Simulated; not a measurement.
A crystal relaxed with r2SCAN in a PAW code has space group C2/c (No. 15) and a = 8.132 Å, b = 5.863 Å, c = 9.183 Å, β = 115.7°.

```csv
atom,site,x,y,z
Xx,4e,0.5000,0.0175,0.7500
Xx,8f,0.6340,0.7041,0.0551
N,8f,0.8552,0.6446,0.0999
N,8f,0.6315,0.1388,0.6914
N,4a,0.0000,0.0000,0.0000
```

r2SCAN gives an indirect gap of 4.15 eV, from Γ to V₂; the least direct gap is 4.41 eV at V₂. With HSE06 the valence top lies at Γ and the conduction bottom at V₂, 5.06 eV higher; the smallest vertical gap, at V₂, is 5.33 eV. Meshes: r2SCAN 6×6×4, HSE06 4×4×2. r2SCAN's ε∞ is a tensor with principal values 3.6, 3.8, 4.0.

Question: Which element is Xx?
A. As
B. P
C. Sb
D. Bi

Answer: B. Xx is P: a 16-atom cell of P3N5 (C2/c) from a materials database. P has 4 N at 1.56–1.67 Å; P has 4 N at 1.55–1.71 Å and 1 P at 2.56 Å; N has 3 P at 1.67–1.71 Å; N has 2 P at 1.56 Å; N has 2 P at 1.55 Å.

Calculated for a static, non-magnetic cell.

The meshes of the hybrids are coarse, so their gaps aren't converged to the digits shown.

For a response run the program warns that the ground state's bands aren't all converged, so ε∞ carries an extra error.

Run times: 7 timed runs behind this (inputs of 16 atoms) needed 25 s to 3.9 min of wall time each (median 48 s), on one NVIDIA H100 GPU, with 2 threads of AMD EPYC 7R13 (Zen 3). Of these: r2SCAN single point, 36 s; HSE06 single point, 2.4 min. Each time covers all that its run computed. The hosts were shared with other jobs. The program was a development build.
